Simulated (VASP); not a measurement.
Set up this calculation in VASP 6.6.1, as the native input.

```
Task                   : band structure
Functional             : SCAN
Potentials or basis    : VASP PAW PBE potentials, release 64 (Rb_sv, Cl)
Cutoff                 : 520 eV
k mesh                 : 7 × 7 × 7
Occupations            : fermi-dirac, width 0.05 eV
Spin                   : no spin polarisation
Further INCAR settings : ALGO = Normal; EDIFF = 1e-06; NBANDS = 15
```

The structure of RbCl lies in POSCAR:

```
RbCl
1.0
    3.9359705100      0.0000000000      0.0000000000
    0.0000000000      3.9359705100      0.0000000000
    0.0000000000      0.0000000000      3.9359705100
Rb Cl
1 1
Direct
    0.0000000000      0.0000000000      0.0000000000
    0.5000000000      0.5000000000      0.5000000000
```

Measurements of this composition are mostly on another form, of space group No. 225.

One way to write it, as run:

INCAR

```
SYSTEM = RbCl
  PREC = Accurate
  ENCUT = 520
  EDIFF = 1E-6
  ISMEAR = -1
  SIGMA = 0.05
  LREAL = .False.
  LASPH = .True.
  NELM = 60
  ALGO = Normal
  ISIF = 2
  LWAVE = .False.
  LCHARG = .False.
  METAGGA = SCAN
  LMIXTAU = .True.
  NBANDS = 15
```

KPOINTS

```
Automatic mesh
0
Gamma
  7 7 7
  0 0 0
```

KPOINTS_OPT

```
path GXMGRX,MR
20
line-mode
reciprocal
 0.0000000000  0.0000000000  0.0000000000  G
 0.0000000000  0.5000000000  0.0000000000  X

 0.0000000000  0.5000000000  0.0000000000  X
 0.5000000000  0.5000000000  0.0000000000  M

 0.5000000000  0.5000000000  0.0000000000  M
 0.0000000000  0.0000000000  0.0000000000  G

 0.0000000000  0.0000000000  0.0000000000  G
 0.5000000000  0.5000000000  0.5000000000  R

 0.5000000000  0.5000000000  0.5000000000  R
 0.0000000000  0.5000000000  0.0000000000  X

 0.5000000000  0.5000000000  0.0000000000  M
 0.5000000000  0.5000000000  0.5000000000  R
```

Potentials or basis: VASP PAW PBE potentials, release 64 (Rb_sv, Cl).

Command:

```console
$ cat potpaw_PBE.64/Rb_sv/POTCAR potpaw_PBE.64/Cl/POTCAR > POTCAR
$ mpirun -np 1 vasp_std > vasp.out
```

Results of the run:

```yaml
Pressure: -0.4 GPa
Band_gap_on_the_k_mesh: 5.74 eV, indirect (least direct gap 5.81 eV)
Band_gap_along_the_path: 5.72 eV, indirect (least direct gap 5.81 eV)
```

Caveat: the PAW data sets were made with another functional, which shifts forces and pressure a little.

Wall time 2.1 min on 1 thread of Intel(R) Xeon(R) 6975P-C (Granite Rapids), on a shared host, peak memory 0.18 GiB.
